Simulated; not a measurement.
Crystal: SnS2 (Berndtite-2T).

```
Sn S
1.0
     3.63900    0.00000    0.00000
    -1.81950    3.15147    0.00000
     0.00000    0.00000    5.86800
Sn S
1 2
Cartesian
  0.0000 0.0000 0.0000
  1.8195 1.0505 4.4010
  0.0000 2.1010 1.4670
```

* Program: an electronic-structure code
* Task: relaxation of cell and atoms
* Functional: BLYP
* Dispersion: D4
* Potentials or basis: built-in PAW
* Cutoff: 420 eV (not typed: the program's choice for these potentials)
* k mesh: 8 × 8 × 5
* Occupations: fermi-dirac, width 0.05 eV
* Spin: no spin polarisation

At the start: volume 22.43 Å³/atom.

Where does the relaxation end?

It ends after 6 steps and the volume is 22.47 Å³/atom (+0.2 %); space group P-3m1 (No. 164, to 0.05 Å).

The path:
```
step  energy change (eV)  largest force (eV/Å)  volume (Å³)
   1              0.0000                0.5370        67.30
   2             -0.0466                0.3711        67.56
   3             -0.0515                0.0839        69.14
   4             -0.0603                0.0025        67.38
   5             -0.0603                0.0008        67.40
   6             -0.0605                0.0009        67.40
```

Final structure:
```
Sn S
1.0
     3.72350    0.00000    0.00000
    -1.86175    3.22465    0.00000
     0.00000    0.00000    5.61348
Sn S
1 2
Direct
  0.00000 0.00000 0.00000
  0.66667 0.33333 0.73660
  0.33333 0.66667 0.26340
```

Caveat: the plane-wave basis is chosen anew once the cell has moved, so the energies of steps on either side of that aren't comparable; the PAW data sets come from PBE, with cores solved anew for the run's functional, which leaves a small shift of forces and pressure.

Run time: the BLYP+D4 cell relaxation behind this (3 atoms in its input) took 15 s on 2 threads of Intel Xeon at 2.5 GHz (Skylake/Cascade Lake), with a peak memory of 0.39 GiB. Launch command: `dft run input.yaml --threads 2 --pin off --max-ram 5632MiB --backend cpu --events-out ev --progress --plain --runs-dir out`. The host was shared with other jobs. The program was a development build.
